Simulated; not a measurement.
**NbRu under strains and displacements**

All numbers below come from DFT PBE, scalar-relativistic, plane waves, PAW.

Plane waves to 420 eV, a k mesh through Γ of 14×14×12 on the computed 2-atom cell and Gaussian smearing (0.10 eV); no spin polarisation.

Reference cell:

```xyz
2
Lattice="3.0000 0.0000 0.0000 0.0000 3.0000 0.0000 0.0000 0.0000 3.3800" Properties=species:S:1:pos:R:3 pbc="T T T"
Nb    0.0000    0.0000    0.0000
Ru    1.5000    1.5000    1.6900
```

Each variant moves atoms of this cell by the vectors given, if any (Å), and then applies a symmetric strain (tensor components, Cartesian axes). The reference cell isn't relaxed at this level. Energies are per atom at zero smearing, counted from the lowest variant. Pressure is positive in compression.

1. strain (xx yy zz yz xz xy, %) -1.54 -1.54 1.46 0.00 0.00 0.00
2. strain (xx yy zz yz xz xy, %) -1.80 -1.80 7.20 0.00 0.00 0.00
3. strain (xx yy zz yz xz xy, %) 1.56 1.56 -1.44 0.00 0.00 0.00

| variant | ΔE (meV/atom) | P (GPa) | space group |
| --- | --- | --- | --- |
| 1 | 44.6 | 17.77 | P4/mmm |
| 2 | 26.5 | 3.88 | P4/mmm |
| 3 | 0.0 | 8.36 | P4/mmm |

Time and hardware: 3 timed runs behind this (PBE single point; inputs of 2 atoms) needed 16 to 18 s of wall time each, on one thread (processor not recorded). Launch command: `dft run input.yaml --threads 1 --pin off --max-ram 1331MiB --backend cpu --events-out ev --progress --plain --runs-dir out`. The program was a development build.
